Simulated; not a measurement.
# TePd: the cost of one run

Program: an electronic-structure code. Level of theory: DFT, levels as named, plane waves, PAW. These are calculated values, not measurements.

## (1) The structure to begin with

Symmetry: P6_3/mmc, No. 194, hexagonal system. Conventional cell: a = 4.152 Å, b = 4.152 Å, c = 5.672 Å, α = 90.00°, β = 90.00°, γ = 120.00°. Around Te (site symmetry -6m2) lie 6 Pd at 2.79 Å. Pd (site symmetry -3m) has 6 Te at 2.79 Å and 2 Pd at 2.84 Å as nearest neighbours.

As a file:

```cif
data_structure
_symmetry_space_group_name_H-M 'P6_3/mmc'
_symmetry_Int_Tables_number 194
_cell_length_a 4.1521
_cell_length_b 4.1521
_cell_length_c 5.6719
_cell_angle_alpha 90.000
_cell_angle_beta 90.000
_cell_angle_gamma 120.000
_cell_volume 84.68
loop_
_atom_site_label
_atom_site_type_symbol
_atom_site_symmetry_multiplicity
_atom_site_Wyckoff_symbol
_atom_site_fract_x
_atom_site_fract_y
_atom_site_fract_z
_atom_site_occupancy
Te1 Te 2 c 0.33333 0.66667 0.25000 1
Pd1 Pd 2 a 0.00000 0.00000 0.00000 1
```

## (2) PBE: cell and atoms

input.yaml

```yaml
crystal:
  lattice:
    - [4.1521, 0.0, 0.0]
    - [-2.07605, 3.59582408, 0.0]
    - [0.0, 0.0, 5.6719]
  atoms:
    - { symbol: Te, position: [0.33333333, 0.66666667, 0.25] }
    - { symbol: Te, position: [0.66666667, 0.33333333, 0.75] }
    - { symbol: Pd, position: [0.0, 0.0, 0.0] }
    - { symbol: Pd, position: [0.0, 0.0, 0.5] }
  symmetry: { tolerance: 0.0003 }
hamiltonian:
  xc: pbe
  pseudopotentials: { kind: paw, paw: { folder: soft_1 } }
basis:
  ecutwfc: 420
magnetization:
  spin_polarized: false
scf:
  occupations: { method: fermi_dirac, width: 0.1 }
kpoints:
  mp_grid: { grid: [9, 9, 6], shift: [0, 0, 0] }
output:
  forces: true
  stress: true
  eigenvalues: true
relax:
  max_steps: 60
  cell: {}
```

Run with:

```sh
> dft run input.yaml --threads 2 --pin off --max-ram 5632MiB --backend cpu --events-out ev --progress --plain --runs-dir out
```

**Question.** How long does this run take on 2 threads of Arm Neoverse V1, shared host, and how much memory does it need?

About 30 s, with a peak of 0.44 GiB.
